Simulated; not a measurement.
## Cr2B: stable or not

It was relaxed at this level from a cell as deposited in COD.

Computed with DFT PBE, scalar-relativistic, plane waves, PAW. The final run on the 6-atom cell used 420 eV, a Γ-centred 12×12×12 mesh, 0.10 eV smearing and no spin polarisation.

```cif
data_structure
_symmetry_space_group_name_H-M 'I4/mcm'
_symmetry_Int_Tables_number 140
_cell_length_a 5.1339
_cell_length_b 5.1339
_cell_length_c 4.2755
_cell_angle_alpha 90.000
_cell_angle_beta 90.000
_cell_angle_gamma 90.000
_cell_volume 112.69
loop_
_atom_site_label
_atom_site_type_symbol
_atom_site_symmetry_multiplicity
_atom_site_Wyckoff_symbol
_atom_site_fract_x
_atom_site_fract_y
_atom_site_fract_z
_atom_site_occupancy
Cr1 Cr 8 h 0.16594 0.66594 0.00000 1
B1 B 4 a 0.00000 0.00000 0.25000 1
```

The zero of energy is the elements' standard structures at the same level; no fitted shifts are applied.

Q: These tests were run: energy against the elements; phonons at Γ. What do they show?

A:

```
                       test                            result
energy against the elements                     −0.38 eV/atom
               phonons at Γ  imaginary modes down to 94i cm⁻¹
```

It fails one test: phonons at Γ. So it isn't even a local minimum.

Trial moments died out on the coarse mesh, so the last step has no spin; another magnetic start might hold. The run for the phonons used a 12×12×12 k mesh and Fermi–Dirac smearing of 0.15 eV.

Wall time of the runs, where recorded: PBE single point (6 atoms), 29 s; PBE cell relaxation (2 runs, 6 atoms), 51 to 86 s each; PBE phonon run, 36 min. They ran on one thread of Intel Xeon at 2.7 GHz. Launch command: `dft run input.yaml --threads 1 --pin off --max-ram 2560MiB --backend cpu --events-out ev --progress --plain --runs-dir out`. This isn't a like-for-like benchmark. The hosts were shared, so the times are rough. The program was a development build.
